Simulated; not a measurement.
## Al5C3N: gradients before and after relaxing the atoms

Start: a structure deposited in the COD.

```cif
data_structure
_symmetry_space_group_name_H-M 'P 1'
_symmetry_Int_Tables_number 1
_cell_length_a 3.2800
_cell_length_b 3.2800
_cell_length_c 21.5500
_cell_angle_alpha 90.000
_cell_angle_beta 90.000
_cell_angle_gamma 120.000
_cell_volume 200.78
loop_
_atom_site_label
_atom_site_type_symbol
_atom_site_fract_x
_atom_site_fract_y
_atom_site_fract_z
_atom_site_occupancy
Al1 Al 0.00000 0.00000 0.15000 1
Al2 Al 0.00000 0.00000 0.65000 1
Al3 Al 0.33333 0.66667 0.04440 1
Al4 Al 0.66667 0.33333 0.54440 1
Al5 Al 0.33333 0.66667 0.45560 1
Al6 Al 0.66667 0.33333 0.95560 1
Al7 Al 0.00000 0.00000 0.34440 1
Al8 Al 0.00000 0.00000 0.84440 1
Al9 Al 0.33333 0.66667 0.24030 1
Al10 Al 0.66667 0.33333 0.74030 1
C11 C 0.33333 0.66667 0.13330 1
C12 C 0.66667 0.33333 0.63330 1
C13 C 0.00000 0.00000 0.00140 1
C14 C 0.00000 0.00000 0.50140 1
C15 C 0.33333 0.66667 0.36940 1
C16 C 0.66667 0.33333 0.86940 1
N17 N 0.00000 0.00000 0.25000 1
N18 N 0.00000 0.00000 0.75000 1
```

Sites (sets of like atoms) are named by element and the number of their first atom in this list.

Level of theory: DFT, PBE, plane waves and PAW, scalar-relativistic, 420 eV cutoff, Γ-centred 10×10×2 k-points, Fermi–Dirac smearing 0.02 eV.

The largest force at the start is 2.3 eV/Å. Relaxing the ions at fixed cell moves them by 0.186 Å at most (atom 15, C) and 0.100 Å rms.

```
site  atom  moved (Å)                                first shell before             first shell after  V_zz before (10²¹ V/m²)  η before
 Al1     1      0.034                      3 C at 1.93 Å, 1 N at 2.16 Å  3 C at 1.92 Å, 1 N at 2.09 Å                     6.68      0.00
 Al3     3      0.040                                4 C at 1.92–2.11 Å            4 C at 1.95–2.15 Å                    -3.02      0.00
 Al5     5      0.093                                4 C at 1.86–2.14 Å            4 C at 1.95–2.15 Å                    -4.77      0.00
 Al7     7      0.033                      3 C at 1.97 Å, 1 N at 2.03 Å  3 C at 1.92 Å, 1 N at 2.09 Å                     5.35      0.00
 Al9     9      0.182  3 N at 1.91 Å, 1 C at 2.31 Å; also 1 C at 2.78 Å  3 N at 1.89 Å, 2 C at 2.41 Å                     3.17      0.00
 C11    11      0.074                               5 Al at 1.92–2.31 Å           5 Al at 1.92–2.41 Å                     1.62      0.00
 C13    13      0.057                               6 Al at 2.11–2.14 Å                6 Al at 2.15 Å                    -0.83      0.00
 C15    15      0.186                               4 Al at 1.86–1.97 Å           5 Al at 1.92–2.41 Å                     1.94      0.00
   N    17      0.027                               5 Al at 1.91–2.16 Å           5 Al at 1.89–2.09 Å                    -0.54      0.00
```

Q: How do the gradients change?

A: 

```json
{"site": "Al1", "atom": "1", "V_zz after": "6.45", "η after": "0.00", "change of V_zz": "-0.23"}
{"site": "Al3", "atom": "3", "V_zz after": "-3.63", "η after": "0.00", "change of V_zz": "-0.61"}
{"site": "Al5", "atom": "5", "V_zz after": "-3.63", "η after": "0.00", "change of V_zz": "+1.14"}
{"site": "Al7", "atom": "7", "V_zz after": "6.45", "η after": "0.00", "change of V_zz": "+1.10"}
{"site": "Al9", "atom": "9", "V_zz after": "3.61", "η after": "0.00", "change of V_zz": "+0.44"}
{"site": "C11", "atom": "11", "V_zz after": "1.90", "η after": "0.00", "change of V_zz": "+0.28"}
{"site": "C13", "atom": "13", "V_zz after": "-0.079", "η after": "0.00", "change of V_zz": "+0.75"}
{"site": "C15", "atom": "15", "V_zz after": "1.90", "η after": "0.00", "change of V_zz": "-0.04"}
{"site": "N", "atom": "17", "V_zz after": "-0.73", "η after": "0.00", "change of V_zz": "-0.19"}
```

The largest change of V_zz is on Al5, from -4.77 to -3.63. In per cent, |V_zz| changes by -24 to +21 on Al, -90 to +17 on C, +36 on N (all sites that start above 0.5).

Before: At this cell the principal stresses reach 6 GPa in size with PBE, which can matter for small gradients. With a gap of 0.2 eV on this mesh, small gradients can still move by 0.1 × 10²¹ V/m² or more as the k-mesh gets denser.
After: At this cell the principal stresses reach 8 GPa in size with PBE, which can matter for small gradients.

Run times: of two timed runs behind this (inputs of 18 atoms), the shorter took 39 s of wall time and the longer 1.8 min, on one thread of Arm Neoverse V1. Launch command: `dft run input.yaml --threads 1 --pin off --max-ram 2560MiB --backend cpu --events-out ev --progress --plain --runs-dir out`. The hosts were shared, and the program was a development build.
